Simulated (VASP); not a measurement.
Crystal: HgS.

```xyz
6
Lattice="4.1450 0.0000 0.0000 -2.0725 3.5897 0.0000 0.0000 0.0000 9.4960" Properties=species:S:1:pos:R:3 pbc="T T T"
Hg    0.5807    1.0058    0.0000
Hg   -1.4918    2.5838    3.1653
Hg    2.9836    0.0000    6.3307
S     1.0593    1.8347    4.7480
S    -1.0132    1.7550    7.9133
S     2.0265    0.0000    1.5827
```

Measurements of this composition are mostly on another form, of space group No. 152.

```yaml
Program: VASP 6.6.1
Task: single point
Functional: PBE
Potentials_or_basis: VASP PAW PBE potentials, release 64 (Hg, S)
Cutoff: 520 eV
k_mesh: 8 × 8 × 3
Occupations: fermi-dirac, width 0.05 eV
Spin: no spin polarisation
```

On this cell: pressure 4.7 GPa; largest force 0.420 eV/Å; band gap on the k mesh 1.44 eV, indirect (least direct gap 1.47 eV).

The same run follows on a disturbed copy (atoms moved at random, drawn with an rms of 0.05 Å):

```
CELL_PARAMETERS angstrom
4.14500 0.00000 0.00000
-2.07250 3.58968 0.00000
0.00000 0.00000 9.49600
ATOMIC_POSITIONS crystal
Hg 0.28281 0.28257 0.99978
Hg 0.00184 0.71892 0.33304
Hg 0.71307 0.98856 0.66646
S 0.49238 0.49475 0.50342
S 0.98665 0.47000 0.83028
S 0.48572 0.00359 0.17053
```

Question: What changes?

Answer: The energy moves by +8.1 meV/atom; pressure 4.8 GPa; largest force 1.021 eV/Å; band gap on the k mesh 1.39 eV, indirect (least direct gap 1.43 eV).

Forces on the atoms (eV/Å):
```
Hg  -0.047 -0.049 -0.036
Hg  -0.654 -0.413  0.667
Hg  -0.020 -0.252 -0.180
S    0.215 -0.153 -0.514
S   -0.167  0.692  0.433
S    0.673  0.176 -0.370
```

Stress tensor (GPa, compression positive):
```
3.95 0.07 0.02
0.07 5.17 0.73
0.02 0.73 5.18
```

Caveats: spin-orbit coupling is left out, which moves the levels of the heavy elements; an odd mesh through Γ misses points on the zone boundary, where band edges often lie.

Of two timed runs behind this (PBE single point; inputs of 6 atoms), the shorter took 1.7 min of wall time and the longer 4.6 min, on one MPI rank of Intel Xeon 6975P-C (Granite Rapids). Launch command: `mpirun -np 1 vasp_std > vasp.out`. The hosts were shared, so the times are rough.
